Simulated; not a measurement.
## TaSb₂

Level of theory: DFT, PBE, scalar-relativistic, no spin polarisation; plane waves to 420 eV with PAW datasets, 8×8×4 k-mesh, Gaussian smearing of 0.05 eV; PAW files: the program's generated set soft_2.

```
Sb Ta
1.0
     5.17475   -1.84667    0.00727
     5.17475    1.84667    0.00727
    -4.26615    0.00000    7.21748
Sb Ta
4 2
Direct
  0.14832 0.14832 0.53478
  0.85168 0.85168 0.46522
  0.40497 0.40497 0.11240
  0.59503 0.59503 0.88760
  0.84968 0.84968 0.81175
  0.15032 0.15032 0.18825
```

The chain of runs began from a structure of the Materials Project database, expanded in volume; all values here are this work's own. Such entries can be computed or ordered models and not known phases.

The geometry was relaxed with PBE and stays fixed; the gap of the first row includes a band path, the others are on their meshes. A negative pressure means that the level wants a smaller cell.

```json
{"level": "PBE", "k-mesh": "8×8×4", "gap (eV)": "metal", "P (GPa)": "0.0", "rough cost (core-min)": "–"}
{"level": "r²SCAN", "k-mesh": "8×8×4, 500 eV", "gap (eV)": "metal", "P (GPa)": "-1.6", "rough cost (core-min)": "1.3"}
{"level": "PBE with spin–orbit coupling", "k-mesh": "8×8×4", "gap (eV)": "metal", "P (GPa)": "0.0", "rough cost (core-min)": "6"}
```

(1) Give the gap and the pressure for LDA (8×8×4).

(2) And under PBEsol (8×8×4): gap, pressure?

Answers:

(1) Gap zero (metallic), pressure -6.6 GPa; cost about 28 core-seconds.

(2) Gap zero (metallic), pressure -4.3 GPa; cost of the order of 28 core-seconds.

**Why the levels differ.**

To first order a pressure P at this geometry moves the equilibrium volume by ΔV/V ≈ P/B0, with B0 = 100 GPa from PBE's equation of state: r²SCAN −1.62/100.2 = −1.6 %, about 22.6 Å³/atom; PBEsol −4.27/100.2 = −4.3 %, about 22.0 Å³/atom; LDA −6.58/100.2 = −6.6 %, about 21.5 Å³/atom (from 23.01). These are estimates, not relaxations, and those over 6 % overshoot where the cell shrinks, since it stiffens.

The pressures rise from LDA over PBEsol to PBE. The gradient terms favour an uneven density and so weaken the binding; PBEsol's are smaller than PBE's, and LDA has none.

Pressures are a third of the stress tensor's trace; costs are rough, on shared cores (Arm Neoverse V2).
